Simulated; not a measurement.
The system is TlBr.

```xyz
2
Lattice="3.9800 0.0000 0.0000 0.0000 3.9800 0.0000 0.0000 0.0000 3.9800" Properties=species:S:1:pos:R:3 pbc="T T T"
Tl    0.0000    0.0000    0.0000
Br    1.9900    1.9900    1.9900
```

* Program: an electronic-structure code
* Task: relaxation of cell and atoms
* Functional: PBE
* Potentials or basis: built-in PAW
* Cutoff: 420 eV (not typed: the program's choice for these potentials)
* k mesh: 7 × 7 × 7
* Occupations: fermi-dirac, width 0.05 eV
* Spin: no spin polarisation

At the start: volume 31.52 Å³/atom.

How do energy, volume and symmetry change on relaxing?

It ends after 5 steps and the volume is 33.28 Å³/atom (+5.6 %); space group Pm-3m (No. 221, to 0.05 Å).

The path:
```csv
step,energy change (eV),largest force (eV/Å),volume (Å³)
1,0.0000,0.0000,63.04
2,-0.0100,0.0000,64.97
3,-0.0122,0.0000,66.40
4,-0.0122,0.0000,66.57
5,-0.0127,0.0000,66.57
```

Final structure:
```cif
data_structure
_symmetry_space_group_name_H-M 'P 1'
_symmetry_Int_Tables_number 1
_cell_length_a 4.0527
_cell_length_b 4.0527
_cell_length_c 4.0527
_cell_angle_alpha 90.000
_cell_angle_beta 90.000
_cell_angle_gamma 90.000
_cell_volume 66.57
loop_
_atom_site_label
_atom_site_type_symbol
_atom_site_fract_x
_atom_site_fract_y
_atom_site_fract_z
_atom_site_occupancy
Tl1 Tl 0.00000 0.00000 0.00000 1
Br1 Br 0.50000 0.50000 0.50000 1
```

Caveat: the plane-wave basis is chosen anew once the cell has moved, so the energies of steps on either side of that aren't comparable.

Timing: the PBE cell relaxation behind this (2 atoms in its input) took 2.7 s (wall time) on 2 threads of Arm Neoverse V2, with a peak memory of 0.26 GiB. Launch command: `dft run input.yaml --threads 2 --pin off --max-ram 5632MiB --backend cpu --events-out ev --progress --plain --runs-dir out`. The host was shared, and the program was a development build.
